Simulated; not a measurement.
**Point defect: N interstitial in SiGe**

All numbers below come from DFT PBE, scalar-relativistic, plane waves, PAW. (420 eV cutoff, 2×2×2 k-mesh, shifted by half a step, Gaussian smearing of 0.01 eV, collinear spin in charge 0, -2 alone)

Host crystal, relaxed:

```
CELL_PARAMETERS angstrom
0.00000 2.79912 2.79912
2.79912 0.00000 2.79912
2.79912 2.79912 0.00000
ATOMIC_POSITIONS crystal
Si 0.00000 0.00000 0.00000
Ge 0.75000 0.75000 0.75000
```

Supercell of 32 atoms, rows in host cell vectors: 3 -1 -1; -1 3 -1; -1 -1 3. Atoms relax at the host's cell, keeping the symmetry that the supercell leaves at the site. The cell is small, so energies carry finite-size errors of tenths of an eV. The host's Kohn–Sham gap is 0.61 eV. Atoms are taken from and returned to the elements' standard states. Charged cells are corrected for image charges with the computed static dielectric tensor (mean 15.2) and aligned with the host's potential at far atoms (alignment terms reach 0.51 eV; the program doubts the alignment in some charges, where it is up to 0.51 eV). No band-filling term is added, and the Fermi level counts from the host's valence band top.

Starting moments were lost in some runs.

Defect: N interstitial set at (0.500, 0.500, 0.500) of the host cell. Before relaxation its nearest neighbours are 4 Ge at 2.42 Å, 6 Si at 2.80 Å.

| charge | E_f at the valence band top (eV) | over the neutral state (eV) | moment (μB) | largest move (Å) | atoms near the site |
| --- | --- | --- | --- | --- | --- |
| 0 | 5.19 | 0.00 | 0.00 | 0.23 | 4 Ge at 2.19 Å |
| -1 | 5.35 | 0.16 | 0.00 | 0.26 | 4 Ge at 2.16 Å |
| -2 | 5.71 | 0.52 | 1.00 | 0.30 | 4 Ge at 2.12 Å |

Among the charges computed the stable one is 0 at the valence band top, changing to -1 at 0.16 eV, changing to -2 at 0.36 eV. In charge 0, -1, -2 the cell has partly filled bands: a level of the defect may be part filled, the carrier may sit in the host's bands, or levels may cross between the k points, so transitions that involve it are doubtful. Without the alignment that the program doubts, the level (-1/-2) would lie at 0.69 eV, outside the gap, so these runs don't decide whether the defect changes charge there. Other sites of the defect weren't tried.

Timing: 7 of the runs behind this (inputs of 2 to 33 atoms) took 1.4 s to 2.1 min of wall time each (median 7.3 s), on 1 to 4 threads (processor not recorded). Of these: PBE single point (32 atoms), 7.3 s on 4 threads; PBE relaxation (3 runs, 33 atoms), 44 s to 2.1 min each on 4 threads. Launch command of the longest: `dft run input.yaml --threads 4 --pin off --max-ram 6144MiB --backend cpu --events-out ev --progress --plain --runs-dir out`. The times give a sense of scale, and aren't a controlled comparison. The program was a development build.
